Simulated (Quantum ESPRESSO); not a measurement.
# BaFeO3 under changes of volume

One of the cells (12.993 Å³/atom); the others are scaled copies at fixed shape and fractional positions:

```xyz
5
Lattice="4.0200 0.0000 0.0000 0.0000 4.0200 0.0000 0.0000 0.0000 4.0200" Properties=species:S:1:pos:R:3 pbc="T T T"
Ba    0.0000    0.0000    0.0000
Fe    2.0100    2.0100    2.0100
O     2.0100    0.0000    2.0100
O     0.0000    2.0100    2.0100
O     2.0100    2.0100    0.0000
```

* Program: Quantum ESPRESSO 7.5
* Functional: LDA
* Potentials or basis: GBRV 1.5 LDA
* Cutoff: 762 eV
* Density cutoff: 6095 eV
* k mesh: 7 × 7 × 7
* Occupations: fermi-dirac, width 0.05 eV
* Spin: collinear spin, ferromagnetic start
* Starting moments: [0.0, 3.0, 0.0, 0.0, 0.0] μB

```tsv
volume (Å³/atom)	energy over the lowest point (meV/atom)	pressure (GPa)	moment (μB per cell)
12.213	0.00	-8.9	3.79
12.473	16.09	-11.6	3.81
12.733	36.56	-14.1	3.83
12.993	60.75	-16.2	3.85
13.253	88.27	-18.1	3.86
13.513	?	?	?
13.773	151.71	-21.2	3.89
```

Task: What does the run at 13.513 Å³/atom give?

Result: Energy over the lowest point 118.70 meV/atom; pressure -19.7 GPa; moment 3.88 μB per cell.

Worked out: A Birch-Murnaghan fit of order 3 (a polynomial in V^(-2/3)) to the other rows has no minimum within the range. It gives 118.72 meV/atom at 13.513 Å³/atom, against the run's 118.70, and -dE/dV = -19.6 GPa, against -19.7. A straight line through the other rows of the moment, of slope 0.0637 μB per Å³/atom, gives 3.88 μB, against the run's 3.88.

Energies are extrapolated to zero smearing.

Caveats: a cell with one magnetic atom can't hold antiferromagnetic order, which such compounds often take.

Run times: 7 timed runs behind this (LDA single point; inputs of 5 atoms) took 1.9 to 2.7 min of wall time each (median 2.3 min), on 2 MPI ranks of AMD EPYC 7571. Launch command: `OMP_NUM_THREADS=1 mpirun -n 2 pw.x -nk 2 -in pw.in > pw.out`. The hosts were shared with other jobs.
